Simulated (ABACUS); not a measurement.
# BP under changes of volume

One of the cells (11.643 Å³/atom); the others are scaled copies at fixed shape and fractional positions:

```
P B
1.0
     3.18832    0.00000    0.00000
    -1.59416    2.76116    0.00000
     0.00000    0.00000    5.29007
P B
2 2
Direct
  0.33333 0.66667 0.37459
  0.66667 0.33333 0.87459
  0.33333 0.66667 0.00041
  0.66667 0.33333 0.50041
```

Measurements of this composition are mostly on another form, of space group No. 216.

| Item | Value |
| --- | --- |
| Program | ABACUS 3.10.1 |
| Functional | PBE |
| Potentials or basis | PseudoDojo NC SR 0.4.1 PBE standard |
| Cutoff | 1034 eV |
| Density cutoff | 4136 eV |
| Basis | plane waves |
| k mesh | 10 × 10 × 5 |
| Occupations | fermi-dirac, width 0.05 eV |
| Spin | no spin polarisation |

| volume (Å³/atom) | energy over the lowest point (meV/atom) | pressure (GPa) | gap on the mesh (eV) | largest force (eV/Å) |
| --- | --- | --- | --- | --- |
| 10.944 | ? | ? | ? | ? |
| 11.177 | 14.90 | 8.9 | 1.01 | 0.030 |
| 11.410 | 4.77 | 5.0 | 1.10 | 0.017 |
| 11.643 | 0.00 | 1.5 | 1.18 | 0.005 |
| 11.876 | 0.11 | -1.7 | 1.22 | 0.007 |
| 12.108 | 4.65 | -4.6 | 1.25 | 0.017 |
| 12.341 | 13.22 | -7.2 | 1.28 | 0.027 |

Question: What does the run at 10.944 Å³/atom give?

Answer: Energy over the lowest point 30.94 meV/atom; pressure 13.2 GPa; gap on the mesh 0.92 eV; largest force 0.043 eV/Å.

Worked out: A Birch-Murnaghan fit of order 3 (a polynomial in V^(-2/3)) to the other rows has its minimum at 11.75 Å³/atom with B0 = V·E''(V) = 162 GPa and B' = 3.8 at fixed shape and positions, which overstates the stiffness. It gives 30.94 meV/atom at 10.944 Å³/atom, against the run's 30.94, and -dE/dV = 13.2 GPa, against 13.2. A parabola through the other rows of the gap, of slope 5.7 eV per unit of ln V there, extrapolates to 0.90 eV, against the run's 0.92.

Energies are extrapolated to zero smearing.

Caveats: there are fewer bands than atomic start orbitals, so a level may be missed at k points of high symmetry; an odd mesh through Γ misses points on the zone boundary, where band edges often lie.

Time and hardware: 7 timed runs behind this (PBE equation of state; inputs of 4 atoms) took 6.8 to 7.3 s of wall time each (median 7 s), on 4 MPI ranks of Intel Xeon Platinum 8559C (Emerald Rapids). Launch command: `OMP_NUM_THREADS=1 mpirun -np 4 abacus > log`. The hosts were shared, so the times are rough.
